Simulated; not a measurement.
# IrO2: energy and pressure over a range of volumes

An exercise on one series of results from a longer session: the logs are not shown, and one member is left open.

Method: DFT PBEsol, scalar-relativistic.

## The system as given

It takes space group P4_2/mnm (No. 136, tetragonal). Conventional cell: a = 4.499 Å, b = 4.499 Å, c = 3.146 Å, α = 90.00°, β = 90.00°, γ = 90.00°. Ir (site symmetry mmm) has 6 O at 1.98 Å as nearest neighbours. O (site symmetry m2m) has 3 Ir at 1.98 Å as nearest neighbours.

Structure file:

```
CELL_PARAMETERS angstrom
4.49900 0.00000 0.00000
0.00000 4.49900 0.00000
0.00000 0.00000 3.14600
ATOMIC_POSITIONS crystal
Ir 0.00000 0.00000 0.00000
Ir 0.50000 0.50000 0.50000
O 0.31100 0.31100 0.00000
O 0.18900 0.81100 0.50000
O 0.68900 0.68900 0.00000
O 0.81100 0.18900 0.50000
```

Atoms are numbered in the order of the input: Ir1, Ir2, O3, O4, O5, O6.

The first run:

The input, input.yaml:

```yaml
crystal:
  lattice:
    - [4.438195249, 0.0, 0.0]
    - [0.0, 4.438195249, 0.0]
    - [0.0, 0.0, 3.1034812743]
  atoms:
    - { symbol: Ir, position: [0.0, 0.0, 0.0] }
    - { symbol: Ir, position: [0.5, 0.5, 0.5] }
    - { symbol: O, position: [0.311, 0.311, 0.0] }
    - { symbol: O, position: [0.189, 0.811, 0.5] }
    - { symbol: O, position: [0.689, 0.689, 0.0] }
    - { symbol: O, position: [0.811, 0.189, 0.5] }
kpoints:
  mp_grid: { grid: [8, 8, 11] }
  band_path:
    path:
      - [0.0, 0.0, 0.0]
      - [0.0, 0.5, 0.0]
      - [0.5, 0.5, 0.0]
      - [0.0, 0.0, 0.0]
      - [0.0, 0.0, 0.5]
      - [0.0, 0.5, 0.5]
      - [0.5, 0.5, 0.5]
      - [0.0, 0.0, 0.5]
      - [0.0, 0.5, 0.0]
    npoints: 5
scf:
  occupations: { method: fermi_dirac, width: 0.05 }
hamiltonian:
  xc: pbesol
  pseudopotentials: { kind: all_electron, lapw: { basis_error: 0.0005 } }
output:
  forces: true
  stress: true
  eigenvalues: true
```

The run is started by

```sh
> dft run input.yaml --threads 2 --pin off --max-ram 8192MiB --backend cpu --events-out ev --progress --plain --runs-dir out
```

Steps of the session up to this table: Volume × 0.96, LAPW; Volume × 0.96, PAW; Volume × 0.96, crystal datasets; Volume × 0.99, LAPW; Volume × 0.99, PAW; Volume × 0.99, crystal datasets; Volume × 1.02, LAPW; Volume × 1.02, PAW; Volume × 1.02, crystal datasets; Volume × 1.06, LAPW; Volume × 1.06, PAW; Volume × 1.06, crystal datasets.

One table of the session follows, with a row left open; its other results are not shown here.

It belongs to the step «Fits». 

```
          method  volume (Å³/atom)  largest force (eV/Å)
            LAPW            10.189                 0.722
            LAPW            10.507                 0.592
            LAPW            10.825                 0.475
            LAPW            11.250                 0.337
             PAW            10.189                 0.716
             PAW            10.507                 0.587
             PAW            10.825                     ?
             PAW            11.250                 0.334
crystal datasets            10.189                 0.722
crystal datasets            10.507                 0.592
crystal datasets            10.825                 0.475
crystal datasets            11.250                 0.337
```

**Question.** Estimate the row for PAW, 10.825.

As computed: largest force (eV/Å): 0.471. In the column «largest force (eV/Å)» it lies between crystal datasets, 11.250 (0.337) and LAPW, 10.825 (0.475).

Caveats from the session: Warnings in the runs' records: gradients without spin orbit, crystal datasets made.

Timing: 12 timed runs behind this (inputs of 6 atoms) needed 5.2 s to 2.5 min of wall time each (median 57 s), on 2 threads of Arm Neoverse V2. The hosts were shared with other jobs. The program was a development build.
